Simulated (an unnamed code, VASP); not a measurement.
This is a calculation of MgSe for VASP 6.6.1.

File POSCAR:

```
MgSe
1.0
    0.0000000000      2.7255000000      2.7255000000
    2.7255000000      0.0000000000      2.7255000000
    2.7255000000      2.7255000000      0.0000000000
Se Mg
1 1
Direct
    0.5000000000      0.5000000000      0.5000000000
    0.0000000000      0.0000000000      0.0000000000
```

File INCAR.step1:

```
SYSTEM = MgSe
ALGO = Normal
EDIFF = 1E-5
ENCUT = 600
GGA = PE
ISMEAR = -1
LASPH = .True.
LCHARG = .False.
LREAL = .False.
LWAVE = .True.
NELM = 80
PREC = Accurate
SIGMA = 0.05
```

The input INCAR.step2:

```
SYSTEM = MgSe
AEXX = 0.25
ALGO = Normal
EDIFF = 1E-6
EDIFFG = -0.01
ENCUT = 600
GGA = PE
HFRCUT = -1
IBRION = 2
ISIF = 3
ISMEAR = -1
ISTART = 1
LASPH = .True.
LCHARG = .False.
LHFCALC = .True.
LREAL = .False.
LWAVE = .False.
NELM = 80
NSW = 40
PREC = Accurate
PRECFOCK = Fast
SIGMA = 0.05
```

Contents of KPOINTS:

```
k-points
0
Gamma
  4 4 4
  0 0 0
```

Potentials or basis: VASP PAW PBE potentials, release 64 (Se, Mg).

Launch:

```sh
$ cat potpaw_PBE.64/Se/POTCAR potpaw_PBE.64/Mg/POTCAR > POTCAR
$ cp INCAR.step1 INCAR
$ mpirun -np 1 vasp_std > vasp.out
$ cp INCAR.step2 INCAR
$ mpirun -np 1 vasp_std > vasp.out
```

Problem. Set up the same calculation for the unnamed code. Potentials there: unnamed-code PAW.

Solution. As run (the cutoff follows the program's own potentials):

input.yaml

```yaml
crystal:
  lattice:
    - [0.0, 2.7255, 2.7255]
    - [2.7255, 0.0, 2.7255]
    - [2.7255, 2.7255, 0.0]
  atoms:
    - { symbol: Se, position: [0.5, 0.5, 0.5] }
    - { symbol: Mg, position: [0.0, 0.0, 0.0] }
hamiltonian:
  xc: pbe0
  pseudopotentials: { kind: paw }
kpoints:
  mp_grid: { grid: [4, 4, 4] }
scf:
  occupations: { method: fermi_dirac, width: 0.05 }
output:
  forces: true
  stress: true
  eigenvalues: true
relax:
  f_tol: 0.01
  max_steps: 40
  cell: { stress_tol: 0.05 }
```

Potentials or basis: unnamed-code PAW.

Command:

```bash
$ dft run input.yaml --threads 2 --pin off --max-ram 5632MiB --backend cpu --events-out ev --progress --plain --runs-dir out
```

Both were run:

|  | VASP | unnamed code | unnamed code less VASP |
| --- | --- | --- | --- |
| gap on the k mesh at the Fermi level, each at its own relaxed structure (eV) | 3.35 | 3.36 | +0.010 |
| relaxed volume (Å³/atom) | 20.41 | 20.54 | +0.124 |
| relaxed cell length with the largest relative difference (Å) | 3.865 | 3.873 | +0.0078 |

The two sets of potentials don't hold the same shells in valence.

Caveats: the k mesh is coarse (spacing up to 0.50 Å⁻¹), so the values aren't converged, least of all with exact exchange; the PAW data sets were made with another functional, which shifts forces and pressure a little (VASP); the plane-wave basis is chosen anew once the cell has moved, so the energies of steps on either side of that aren't comparable (unnamed code); the PAW data sets come from PBE, with cores solved anew for the run's functional, which leaves a small shift of forces and pressure (unnamed code). Zero-point motion and thermal expansion aren't in these numbers. A k mesh can miss the band edges.

How long it took:

|  | VASP | unnamed code |
| --- | --- | --- |
| wall time | not given | 32 s |
| run on | 1 core | 2 threads |
| processor | Intel Xeon 6975P-C (Granite Rapids) | AMD EPYC 7R13 (Zen 3) |
| GPUs | none | 1 NVIDIA H100 GPU |
| launch command | `mpirun -np 1 vasp_std > vasp.out` | not recorded |

Each run was timed once on a host shared with other jobs, which can slow it. The unnamed code's time covers its whole relaxation, of 4 steps. The unnamed code was a development build.
